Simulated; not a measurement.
SrC$_{2}$ under pressure: fit and missing row

SrC$_{2}$, C2/c, a = 7.042 Å, b = 4.451 Å, c = 7.719 Å, β = 107.2°. The structure is a COD entry; whether it is the stable form wasn't checked. The program: r2SCAN, PAW, 500 eV, Γ-centred 6×6×4 mesh on 6 atoms, Gaussian smearing 0.02 eV; no spin polarisation. Cell and atoms are relaxed at each pressure, and no other structure is tried, so the rows at high pressure may lie past a change of phase.

```tsv
V (Å³/atom)	P (GPa)
9.930	50.01
14.234	25.00
?	12.00
17.899	3.99
18.870	1.01
19.259	0.00
19.695	-1.00
```

Problem. Take V0 = 19.259 Å³/atom, fit the third-order Birch–Murnaghan form to the other rows, and predict the missing volume.

Solution. With the Eulerian strain f = ½[(V0/V)^(2/3) − 1] and y = P/[3f(1 + 2f)^(5/2)], the form is the line y = B0 + 1.5 B0 (B0′ − 4) f. Rows (f, y): 0.27761, 19.9; 0.11166, 45.1; 0.02502, 47.0; 0.00685, 47.5; -0.00741, 46.7. Means f = 0.08275, y = 41.240; Σ(Δf)² = 0.05603, ΣΔfΔy = -5.347; the slope is their ratio. y = 49.14 − 95.43 f GPa, so B0 = 49.1 GPa and B0′ = 4 + 2 × (-95.43)/(3 × 49.14) = 2.71. P = 12.00 GPa is met at f = 0.06816 (y = 42.64), so V = V0 (1 + 2f)^(−3/2) = 15.899 Å³/atom. The run gave 16.107 Å³/atom, so the fit is 0.208 Å³/atom too low, within the rms miss on the fitted rows (0.433 Å³/atom): the form describes this series only roughly. With a term in f² added B0′ becomes 4.51, so this figure hangs on the form.

Where the gap has closed, the smearing of 0.02 eV or less is narrow for a metal on this mesh. The mesh isn't the same in all rows (6×6×4, 8×8×4).

Run times: 12 of the runs behind this (inputs of 6 atoms) took 60 s to 6.5 min of wall time each (median 2.4 min), on one thread of Arm Neoverse V1. Among them: r2SCAN cell relaxation, 2.4 min. Launch command: `dft run input.yaml --threads 1 --pin off --max-ram 2560MiB --backend cpu --events-out ev --progress --plain --runs-dir out`. The hosts were shared, so the times are rough. The program was a development build.
